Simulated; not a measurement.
NaFeO₂ (R-3m), DFT, PBE, all-electron LAPW, Dirac equation with spin-orbit coupling.

Command: `dft run input.yaml --threads 2 --pin off --max-ram 6144MiB --backend cpu --events-out ev --progress --plain --runs-dir out`

```yaml
crystal:
  lattice:
    - [1.5093688722, 0.8714345246, 5.311356463]
    - [-1.5093688722, 0.8714345246, 5.311356463]
    - [0.0, -1.7428690493, 5.311356463]
  atoms:
    - { symbol: Na, position: [0.0, 0.0, 0.0] }
    - { symbol: Fe, position: [0.5, 0.5, 0.5], spin: 0.8, spin_axis: [1.0, 0.0, 0.0] }
    - { symbol: O, position: [0.778, 0.778, 0.778] }
    - { symbol: O, position: [0.222, 0.222, 0.222] }
magnetization:
  noncollinear: true
  spin_orbit: true
  spin_spiral: { q: [0.3, 0.0, 0.0] }
kpoints:
  mp_grid: { grid: [10, 10, 10], shift: [0.5, 0.0, 0.0] }
scf:
  occupations: { method: fermi_dirac, width: 0.05 }
  max_iter: 60
  lower_state_search: "off"
hamiltonian:
  xc: pbe
  pseudopotentials: { kind: all_electron, lapw: { basis_error: 0.001 } }
output:
  eigenvalues: false
```

Question: How does this run end?

Answer: The input was rejected before any iteration. The generalised Bloch theorem holds only without spin–orbit coupling.
```
Error: magnetization.spin_spiral with magnetization.spin_orbit: true — spin–orbit coupling ties the spin to the crystal's axes, so that no translation beside a turn of the spin leaves the Hamiltonian invariant and a spiral has no cell of its own; drop magnetization.spin_orbit, or run a supercell in which the spiral closes
```

Cost: the run behind this (4 atoms in its input) lasted 0.05 s of wall time on 2 threads of Intel Xeon Platinum 8259CL (Skylake/Cascade Lake). The host was shared, and the program was a development build.
